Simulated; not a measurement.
A plane-wave DFT run (scalar-relativistic PAW potentials unless the input names others): input and command.

```yaml
crystal:
  lattice:
    - [3.966962055, 0.0, 0.0]
    - [0.0, 3.966962055, 0.0]
    - [0.0, 0.0, 3.966962055]
  atoms:
    - { symbol: Li, position: [0.0, 0.5, 0.5] }
    - { symbol: Li, position: [0.5, 0.0, 0.5] }
    - { symbol: Li, position: [0.5, 0.5, 0.0] }
    - { symbol: Cl, position: [0.0, 0.0, 0.0] }
    - { symbol: O, position: [0.5, 0.5, 0.5] }
basis:
  ecutwfc: 420
kpoints:
  mp_grid: { grid: [6, 6, 6] }
  KSPACING: 400
hamiltonian:
  xc: pbe
scf:
  occupations: { method: gaussian, width: 0.05 }
  max_iter: 80
output:
  forces: true
  eigenvalues: true
  stress: true
```

```bash
dft run input.yaml --threads 1 --pin off --max-ram 1228MiB --backend cpu --events-out ev --progress --plain --runs-dir out
```

**Question.** Will this input run?

**Answer.** The program refuses it, because of a keyword of another program (kpoints.KSPACING: not typed → 400). Without that key it is accepted.

Abridged log:
```
Error: YAML parse error: error: line 16 column 3: unknown field `KSPACING`, expected one of mp_grid, list, band_path, initial_grid, further_shifts
  --> <input>:16:3
   |
14 | kpoints:
15 |   mp_grid: { grid: [6, 6, 6] }
16 |   KSPACING: 400
   |   ^ unknown field `KSPACING`, expected one of mp_grid, list, band_path, initial_grid, further_shifts
17 | hamiltonian:
18 |   xc: pbe
   |
```